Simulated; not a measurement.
# Ionic part of the dielectric constant of CsH at 6 GPa, mode by mode

Theory: DFT PBEsol, scalar-relativistic, plane waves, PAW. Plane waves to 420 eV; Γ-centred k mesh 8×8×8; fixed occupations. No spin polarisation. Phonons by linear response, acoustic sum rule imposed.

It takes space group Pm-3m (No. 221, cubic). The conventional cell has a = 3.446 Å, b = 3.446 Å, c = 3.446 Å, α = 90.00°, β = 90.00°, γ = 90.00°. Around Cs (site symmetry m-3m) lie 8 H at 2.98 Å. Around H (site symmetry m-3m) lie 8 Cs at 2.98 Å.

Spin–orbit coupling is left out, which matters for heavy elements. Other phases may be more stable at this pressure. The run warned that the force constants aren't converged on this k mesh, so the frequencies and all that is formed from them are rough.

The primitive cell has V = 40.91 Å³ and ε∞,xx = 4.648. Each polar mode adds Δε = (4.92064×10⁷/V)·S/ν² along x, with S its oscillator strength in e²/amu, ν in cm⁻¹ and V in Å³.

Problem. From these modes, find each Δε and ε0,xx.
```json
{"ν (cm⁻¹)": "572.1", "S_xx (e²/amu)": "1.377"}
```

Solution.
| ν (cm⁻¹) | Δε |
| --- | --- |
| 572.1 | 5.06 |

The sum is 5.062, so ε0,xx = 9.71; the run's tensor has 9.71.

Problem. Where do the longitudinal modes lie for a wave vector along x?

Solution. At 827 cm⁻¹. The Lyddane–Sachs–Teller product Π(ν_LO/ν_TO)² = 2.09 matches ε0/ε∞ = 2.09.

This CsCl-type form isn't the usual stable structure of the compound at low pressure.

Timing: the PBEsol phonon run behind this took 20 s of wall time on one thread (processor not recorded). The program was a development build.
